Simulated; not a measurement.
Structure from Materials Project entry mp-706 (possibly hypothetical), not relaxed further.

Input and log of a run on HgF: DFT, PBE, all-electron LAPW, scalar-relativistic.

Command: `dft run input.yaml --threads 1 --pin off --max-ram 4096MiB --backend cpu --events-out ev --progress --plain --runs-dir out` The run took about 360 s on 1 thread of a shared machine.

```yaml
crystal:
  lattice:
    - [-1.8294764736, 1.8294764736, 5.5227494015]
    - [1.8294764736, -1.8294764736, 5.5227494015]
    - [1.8294764736, 1.8294764736, -5.5227494015]
  atoms:
    - { symbol: Hg, position: [0.88451596, 0.88451596, 0.0] }
    - { symbol: Hg, position: [0.11548404, 0.11548404, 0.0] }
    - { symbol: F, position: [0.6881518, 0.6881518, 0.0] }
    - { symbol: F, position: [0.3118482, 0.3118482, 0.0] }
kpoints:
  mp_grid: { grid: [12, 12, 12] }
  band_path:
    path:
      - [0.0, 0.0, 0.0]
      - [0.0, 0.0, 0.5]
      - [0.25, 0.25, 0.25]
      - [0.0, 0.5, 0.0]
      - [0.0, 0.0, 0.0]
      - [0.5, 0.5, -0.5]
      - [0.277433612, 0.722566388, -0.277433612]
      - [-0.277433612, 0.277433612, 0.277433612]
      - [0.0, 0.0, 0.0]
    npoints: 8
scf:
  occupations: { method: fermi_dirac, width: 0.02 }
hamiltonian:
  xc: pbe
  pseudopotentials: { kind: all_electron, lapw: { basis_error: 0.001 } }
output:
  forces: true
  stress: true
  eigenvalues: true
  populations: true
  dos: { projected: true, de: 0.2, e_range: [-14, 8] }
```

Output:

```
Hg: projections on atomic orbitals take those of the free atom 1s2 2s2 2p6 3s2 3p6 3d10 4s2 4p6 4d10 4f14 5s2 5p6 5d10 6s2, of charge +0.00 (hamiltonian.pseudopotentials.projection_atoms)
F: projections on atomic orbitals take those of the free atom 1s2 2s2 2p5, of charge +0.00 (hamiltonian.pseudopotentials.projection_atoms)
LAPW: plane waves up to 9.966 Å⁻¹, error target 1.0e-3 eV per atom; small_component_spin mean_spin; F in spheres of 0.966 Å, 7 of its electrons in bands, Dirac shells []; Hg in spheres of 1.203 Å, 50 of its electrons in bands, Dirac shells []
Engine: dft
Pseudopotentials: kind: all_electron
Pseudopotential: Hg, LAPW, valence charge 50, Koelling and Harmon's equation, gaussian nucleus
Pseudopotential: F, LAPW, valence charge 7, Koelling and Harmon's equation, gaussian nucleus
Functional definition: PBE
  parameter kappa = 0.804
  parameter beta = 0.06672455060314922
  exchange = pbe_x(kappa = kappa, mu = beta*pi^2/3)
  correlation = pbe_c(beta = beta)
Crystal: 4 atoms, lattice volume = 73.938 Å³
Basis set: ecut = 378.4124076483587 eV, 1209 PW (Γ), FFT grids on a1+a3, a2+a3, a3, exchange–correlation at level 2
Bands: 69, of which v1, the nominal top of the filled ones, is band 57 counted from 1 (56 counted from 0)
Symmetry: 16 space group operations
Space group: I4/mmm (ITA 139), of the structure as read, at distance tolerance 4.2e-5 Å
k-points: 163 of 1728
Non-local potential: Hg, projectors of the file, none
Non-local potential: F, projectors of the file, none
Initial density: superposition of atomic densities (chi_scale 0.1, normalization cell, long waves kept (reshape's long-wave potential 0.93 eV rms))
Initial wavefunctions: plane waves of lowest kinetic energy (no species holds an atomic orbital)
Functional: x = pbe(κ = 0.804, μ = 0.2195149727645171), c = pbe(β = 0.06672455060314922)
iter 1 solved again at ethr=3.39e-3 eV; its pass at ethr=1.00e-1 eV (dr2=3.86e0 eV) is discarded
SCF iter   1: F=—  HF=-1073098.769910 eV  |F-HF|=—  |Δ(HF+E_count)|=         —  Δρ=5.99e-2  dr2=3.86e0  ethr=3.39e-3  ⟨swp⟩=2.0  Hψ=65891  notcnv=0
preconditioner: auto → Resta (q_TF=auto, 2.932 Å⁻¹)  ε∞=3.2  [insulator: Δε(μ)=0.853 eV  Ē_g=17.841 eV  σ=0.020 eV  W_gap=1.00  n_scr=32 (ndim 8)  ℏωp=26.6 eV  f_vac=0.300  D(μ)=0.00/eV (n_scr^D=0)  ε∞_Penn≈3.2]
iter 2 solved again at ethr=1.40e-4 eV; its pass at ethr=3.39e-3 eV (dr2=1.59e-1 eV) is discarded
SCF iter   2: F=—  HF=-1073096.792456 eV  |F-HF|=—  |Δ(HF+E_count)|=    1.98e0  Δρ=1.46e-2  dr2=1.59e-1  ethr=1.40e-4  ⟨swp⟩=2.0  Hψ=58348  notcnv=0
SCF iter   3: F=—  HF=-1073096.557855 eV  |F-HF|=—  |Δ(HF+E_count)|=   2.35e-1  Δρ=1.74e-2  dr2=3.74e-1  ethr=1.40e-4  ⟨swp⟩=3.0  Hψ=35806  notcnv=0
SCF iter   4: F=—  HF=-1073096.472257 eV  |F-HF|=—  |Δ(HF+E_count)|=         —  Δρ=3.44e-3  dr2=8.30e-3  ethr=1.40e-4  ⟨swp⟩=3.0  Hψ=33122  notcnv=0
the basis was enlarged: its passes take 458.7 KiB over the memory plan, 1 of 1 planned eigensolver slots
SCF iter   5: F=—  HF=-1073096.466842 eV  |F-HF|=—  |Δ(HF+E_count)|=   5.42e-3  Δρ=1.29e-3  dr2=6.38e-4  ethr=7.28e-6  ⟨swp⟩=2.0  Hψ=33904  notcnv=0
SCF iter   6: F=—  HF=-1073096.465761 eV  |F-HF|=—  |Δ(HF+E_count)|=   1.08e-3  Δρ=2.95e-4  dr2=1.14e-4  ethr=5.60e-7  ⟨swp⟩=3.0  Hψ=34395  notcnv=0
SCF iter   7: F=—  HF=-1073096.465765 eV  |F-HF|=—  |Δ(HF+E_count)|=   4.05e-6  Δρ=8.23e-5  dr2=7.85e-6  ethr=1.00e-7  ⟨swp⟩=2.1  Hψ=31963  notcnv=0
SCF iter   8: F=—  HF=-1073096.465773 eV  |F-HF|=—  |Δ(HF+E_count)|=   7.98e-6  Δρ=4.03e-5  dr2=1.60e-6  ethr=6.88e-9  ⟨swp⟩=3.0  Hψ=33928  notcnv=0
SCF iter   9: F=—  HF=-1073096.465773 eV  |F-HF|=—  |Δ(HF+E_count)|=   7.57e-7  Δρ=2.01e-5  dr2=4.81e-7  ethr=1.40e-9  ⟨swp⟩=2.8  Hψ=32214  notcnv=0
SCF iter  10: F=-1073096.465773 eV  HF=-1073096.465773 eV  |F-HF|=4.21e-8  |Δ(HF+E_count)|=   1.13e-7  Δρ=4.43e-6  dr2=1.91e-8  ethr=4.22e-10  ⟨swp⟩=3.0  Hψ=32764  notcnv=0
SCF 1 converged in 10 iterations: F = -1073096.465773 eV  dr2 = 1.91e-8
NSCF: frozen V_eff on 65 k-points
SCF converged after 10 iterations
Free energy (F): -1073096.465773 eV
Harris-Foulkes:  -1073096.465773 eV  (|F-HF|=4.21e-8)
Internal energy: -1073096.465773 eV  (E = F + TS)
E sigma→0 (E₀):  -1073096.465773 eV
Fermi energy:    10.620676 eV
--- Per-component energies (eV) ---
  E_band       = -16509.110133
  E_kinetic    = 1226893.277606
  E_xc         = -20836.852714
  E_electrostatic = -2279152.890665  (all electrons and nuclei)
  E_smearing   = -0.000000  (= −TS)
  E_closure    = 0.000000  (closes the sum)
  E_atoms      = -1073087.708917  (free atoms, spherical and without spin; not in F)
  Σ components = -1073096.465773   (vs F -1073096.465773, Δ=0.00e0)
  Basis errors (estimates in eV, not in F): energy 5.0e-4 per atom: plane waves 4.7e-4 (2.7e-4 summed), levels above the bands 0.0e0, relativity 2.7e-7, radial functions 3.6e-5, core shells 9.4e-7; eigenvalues (radial functions only) 5.5e-6; not estimated: angular momenta, meshes, grids; target (lapw.basis_error) 1.0e-3; muffin-tin radii F 0.966 Å, Hg 1.203 Å
--- Forces (eV/Å), atoms counted from 1 ---
  atom   1  Hg    -0.00000000     0.00000000     0.04517014
  atom   2  Hg     0.00000000     0.00000000    -0.04517014
  atom   3  F      0.00000000     0.00000000    -0.02366497
  atom   4  F      0.00000000     0.00000000     0.02366497
  max |Σ_I F_I| component: 1.65e-17 eV/Å
--- Stress (GPa, compression-positive) ---
        3.152150       0.000000       0.000000
        0.000000       3.152150       0.000000
        0.000000       0.000000       2.421943
  P = ⅓ Tr σ = 2.9087 GPa (29.087 kbar)
--- Band table (eV; the first three rows and the last of 163) ---
  k-point 0: bands = ["-560.6681", "-560.6681", "-560.6681", "-560.6681", "-560.5832", "-560.5832", "-333.0171", "-333.0171", "-333.0099", "-333.0099", "-332.9524", "-332.9524", "-332.9524", "-332.9524", "-332.9421", "-332.9421", "-102.7394", "-102.7308", "-80.7124", "-80.7124", "-80.7124", "-80.7124", "-80.6717", "-80.6716", "-80.6666", "-80.6666", "-80.6516", "-80.6516", "-80.6511", "-80.6511", "-80.6475", "-80.6464", "-51.3815", "-51.2129", "-51.1678", "-51.1678", "-51.1531", "-51.1531", "-11.6077", "-11.2107", "3.2655", "4.9116", "4.9116", "5.0237", "5.1980", "5.2292", "5.2292", "5.5782", "5.6113", "5.7943", "6.2563", "6.3332", "7.5533", "7.7347", "7.7347", "7.7748", "7.7748", "13.5687", "16.0374", "19.6012", "19.6012", "22.3177", "22.9019", "23.0270", "23.1241", "23.1241", "25.2319", "29.3298", "30.1494"]
  k-point 1: bands = ["-560.6681", "-560.6681", "-560.6681", "-560.6681", "-560.5832", "-560.5832", "-333.0171", "-333.0171", "-333.0099", "-333.0099", "-332.9524", "-332.9524", "-332.9524", "-332.9524", "-332.9421", "-332.9421", "-102.7394", "-102.7308", "-80.7124", "-80.7124", "-80.7124", "-80.7124", "-80.6717", "-80.6716", "-80.6666", "-80.6666", "-80.6516", "-80.6516", "-80.6511", "-80.6511", "-80.6475", "-80.6464", "-51.3814", "-51.2129", "-51.1680", "-51.1680", "-51.1533", "-51.1532", "-11.5903", "-11.2191", "3.2825", "4.8628", "4.8859", "5.0710", "5.0785", "5.1903", "5.3483", "5.4917", "5.5815", "5.8105", "6.3038", "6.3444", "7.2613", "7.7326", "7.7786", "7.8475", "8.2675", "13.6406", "16.1968", "18.8890", "18.9124", "21.3685", "22.3901", "23.8004", "23.8375", "24.1728", "25.6896", "28.5002", "28.9144"]
  k-point 2: bands = ["-560.6681", "-560.6681", "-560.6681", "-560.6681", "-560.5832", "-560.5832", "-333.0171", "-333.0171", "-333.0099", "-333.0099", "-332.9524", "-332.9524", "-332.9524", "-332.9524", "-332.9421", "-332.9421", "-102.7393", "-102.7308", "-80.7124", "-80.7124", "-80.7124", "-80.7124", "-80.6717", "-80.6716", "-80.6666", "-80.6666", "-80.6516", "-80.6516", "-80.6511", "-80.6511", "-80.6475", "-80.6464", "-51.3812", "-51.2130", "-51.1686", "-51.1684", "-51.1537", "-51.1536", "-11.5432", "-11.2430", "3.3251", "4.7057", "4.8434", "4.9486", "5.1804", "5.1813", "5.3029", "5.4678", "5.4830", "5.8609", "6.3590", "6.3904", "7.2519", "7.7195", "7.7802", "8.1339", "8.8095", "13.8441", "16.5612", "17.6667", "17.8996", "20.2686", "20.9797", "24.5394", "25.4276", "25.5773", "26.5120", "26.7562", "28.3802"]
  k-point 162: bands = ["-560.6681", "-560.6681", "-560.6681", "-560.6681", "-560.5832", "-560.5832", "-333.0171", "-333.0171", "-333.0099", "-333.0099", "-332.9524", "-332.9524", "-332.9524", "-332.9524", "-332.9421", "-332.9421", "-102.7393", "-102.7309", "-80.7124", "-80.7124", "-80.7124", "-80.7124", "-80.6717", "-80.6716", "-80.6666", "-80.6666", "-80.6516", "-80.6516", "-80.6511", "-80.6511", "-80.6475", "-80.6464", "-51.3804", "-51.2140", "-51.1681", "-51.1681", "-51.1528", "-51.1528", "-11.5983", "-11.2157", "3.5033", "4.4717", "4.4717", "4.4952", "4.9400", "5.2868", "5.5941", "5.6251", "5.7456", "6.0545", "6.0545", "7.2806", "7.2806", "7.7441", "7.7837", "7.7837", "8.8604", "11.3062", "18.2016", "19.8972", "19.8972", "21.7480", "22.0015", "23.1731", "23.1731", "23.7704", "24.0274", "26.6923", "28.0210"]
--- Löwdin populations: 4 sites ---
  site symbol       q [e]
     0     Hg     79.1520
     1     Hg     79.1520
     2      F      9.7003
     3      F      9.7003
  spilling = 0.001659 (of n_electrons = 178.000000)
```
